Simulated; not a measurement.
**NbRh: a sweep of the smearing**

An exercise on one series of results from a longer session: the logs are not shown, and one member is left open.

Computed with an electronic-structure code (DFT, PBE, all-electron LAPW, scalar-relativistic, unless a step's input says otherwise).

## Starting point

It takes space group P4/mmm (No. 123, tetragonal). Conventional cell: a = 2.842 Å, b = 2.842 Å, c = 3.809 Å, α = 90.00°, β = 90.00°, γ = 90.00°. Nb (site symmetry 4/mmm) is surrounded by 8 Rh at 2.77 Å and 4 Nb at 2.84 Å. Around Rh (site symmetry 4/mmm) lie 8 Nb at 2.77 Å and 4 Rh at 2.84 Å.

As a file:

```cif
data_structure
_symmetry_space_group_name_H-M 'P4/mmm'
_symmetry_Int_Tables_number 123
_cell_length_a 2.8420
_cell_length_b 2.8420
_cell_length_c 3.8090
_cell_angle_alpha 90.000
_cell_angle_beta 90.000
_cell_angle_gamma 90.000
_cell_volume 30.77
loop_
_atom_site_label
_atom_site_type_symbol
_atom_site_symmetry_multiplicity
_atom_site_Wyckoff_symbol
_atom_site_fract_x
_atom_site_fract_y
_atom_site_fract_z
_atom_site_occupancy
Nb1 Nb 1 a 0.00000 0.00000 0.00000 1
Rh1 Rh 1 d 0.50000 0.50000 0.50000 1
```

The file gives the conventional cell by its symmetry; the runs use the cell typed in the input.

The geometry is a database entry used as it stands. It may stem from high pressure or temperature, or be incomplete, so it serves as a test cell.

Atoms are numbered in the order of the input: Nb1, Rh2.

Set-up of the first run:

File input.yaml:

```yaml
crystal:
  lattice:
    - [2.842, 0.0, 0.0]
    - [0.0, 2.842, 0.0]
    - [0.0, 0.0, 3.809]
  atoms:
    - { symbol: Nb, position: [0.0, 0.0, 0.0] }
    - { symbol: Rh, position: [0.5, 0.5, 0.5] }
kpoints:
  mp_grid: { grid: [13, 13, 10] }
scf:
  occupations: { method: fermi_dirac, width: 0.01 }
hamiltonian:
  xc: pbe
  pseudopotentials: { kind: all_electron, lapw: { basis_error: 0.001 } }
output:
  forces: true
  stress: true
  eigenvalues: true
```

Among the steps run: With Fermi–Dirac smearing of 0.01 eV; With Gaussian smearing of 0.2 eV; With Gaussian smearing of 0.05 eV; With cold smearing of 0.15 eV; With tetrahedron filling.

One of the session's tables, all rows but one given; the rest of the session is left out.

| smearing | energy from the first row (meV/atom) |
| --- | --- |
| Fermi–Dirac smearing of 0.01 eV | 0.00 |
| Gaussian smearing of 0.2 eV | -0.13 |
| Gaussian smearing of 0.05 eV | 0.03 |
| cold smearing of 0.15 eV | -0.06 |
| tetrahedron filling | ? |

Estimate the missing values for tetrahedron filling.

**Answer.** energy from the first row (meV/atom): 0.51. In the column «energy from the first row (meV/atom)» it is the highest.

Energies are those extrapolated to zero smearing.

Caveats from the session: Warnings in the runs' records: band table not solved further, tetrahedron derivatives may miss energy slope.

Timing: 5 timed runs behind this (inputs of 2 atoms) needed 44 to 60 s of wall time each (median 54 s), on one thread (processor not recorded). The program was a development build.
